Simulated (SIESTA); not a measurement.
Runs of SIESTA 5.4.2 on CuWO4. The typed cell holds 12 atoms: a = 4.696 Å, b = 4.874 Å, c = 5.829 Å, α = 88.37°, β = 82.79°, γ = 87.56°. 

```tsv
task	level	potentials or basis	cell	k mesh	gap on the mesh (eV)	pressure (GPa)	largest force (eV/Å)
single point	PBE	PseudoDojo 0.4 standard (PBE files), DZP (energy shift 0.003 Ry; two zetas on semicore shells)	as given	6 × 6 × 5	none	14.0	(a)
band structure	PBEsol	PseudoDojo 0.4 standard (PBEsol files), DZP (energy shift 0.003 Ry; two zetas on semicore shells)	as given	6 × 6 × 5	none	(b)	3.16
band structure	LDA	PseudoDojo 0.4 standard (LDA files), DZP (energy shift 0.003 Ry; two zetas on semicore shells)	as given	6 × 6 × 5	none	0.0	3.11
single point	PBE	PseudoDojo 0.4 standard (PBE files), DZP (energy shift 0.003 Ry; two zetas on semicore shells)	atoms moved at random, drawn with an rms of 0.05 Å	6 × 6 × 5	none	12.6	2.36
```

Alike in all rows: no spin polarisation; smearing fermi-dirac 0.05 eV; grid cutoff 800 Ry; energy shift 0.003 Ry.

Task: Estimate the missing entries.

Result: (a) 3.24; (b) 6.6.

Caveats: short orbitals over semicore shells can move pressures by several GPa; the basis of atomic orbitals isn't converged, which shifts pressures, moduli and gaps; the run has no spin polarisation; semilocal functionals often make such compounds metallic where correlation or magnetic order opens a gap, which also shifts bond lengths; forces of over 1 eV/Å show positions far from the minimum, so gaps and moduli don't describe the material at rest (some runs); spin-orbit coupling is left out, which moves the levels of the heavy elements (some runs).

A k mesh can miss the band edges, and the runs leave out spin-orbit coupling on W.

A gap of «none» marks a metal or a gap under the smearing width.

Wall-clock times with 12 atoms in the input: PBE single point (2 runs), 3.5 to 3.6 min each on one thread of Arm Neoverse V2; LDA band structure, 4.2 min on one thread of Arm Neoverse V1; PBEsol band structure, 4.6 min on one thread of Arm Neoverse V1. Launch command of the longest: `siesta CuWO4.fdf > CuWO4.out 2>&1`. This isn't a like-for-like benchmark. The hosts were shared, so the times are rough.
